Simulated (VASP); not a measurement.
Wanted: the native input for a VASP 6.6.1 run.

```
Task                   : single point
Functional             : PBE
Potentials or basis    : VASP PAW PBE potentials, release 64 (Rh_pv, O)
Cutoff                 : 520 eV
k mesh                 : 8 × 8 × 12
Occupations            : gaussian, width 0.1 eV
Spin                   : no spin polarisation
Dipole correction      : no
Further INCAR settings : ALGO = Fast; EDIFF = 1e-06; NBANDS = 36
```

The structure of RhO2 lies in POSCAR:

```
RhO2
1.0
    4.5279494044      0.0000000000      0.0000000000
    0.0000000000      4.5279494044      0.0000000000
    0.0000000000      0.0000000000      3.1086431225
Rh O
2 4
Direct
    0.0000000000      0.0000000000      0.0000000000
    0.5000000000      0.5000000000      0.5000000000
    0.3068270208      0.3068270208      0.0000000000
    0.1931729792      0.8068270208      0.5000000000
    0.8068270208      0.1931729792      0.5000000000
    0.6931729792      0.6931729792      0.0000000000
```

The cell comes from a database or a generator and needn't be the stable form of this composition.

One way to write it, as run:

INCAR

```
SYSTEM = RhO2
PREC = Accurate
ENCUT = 520
EDIFF = 1E-6
ISMEAR = 0
SIGMA = 0.1
LREAL = .FALSE.
LASPH = .TRUE.
NELM = 60
ALGO = Fast
ISIF = 2
LWAVE = .FALSE.
LCHARG = .TRUE.
GGA = PE
LELF = .TRUE.
LVHAR = .TRUE.
NBANDS = 36
```

KPOINTS

```
Automatic mesh
0
G
  8 8 12
  0 0 0
```

Potentials or basis: VASP PAW PBE potentials, release 64 (Rh_pv, O).

Command:

```sh
$ cat potpaw_PBE.64/Rh_pv/POTCAR potpaw_PBE.64/O/POTCAR > POTCAR
$ mpirun -np 1 vasp_std > vasp.out
```

Results of the run:

```yaml
Pressure: 0.1 GPa
Largest_force: 0.004 eV/Å
Band_gap_on_the_k_mesh: none (metal or under the smearing width)
```

Wall time 88 s on 1 thread of Intel(R) Xeon(R) Platinum 8559C (Emerald Rapids) (shared host), peak memory 0.3 GiB.
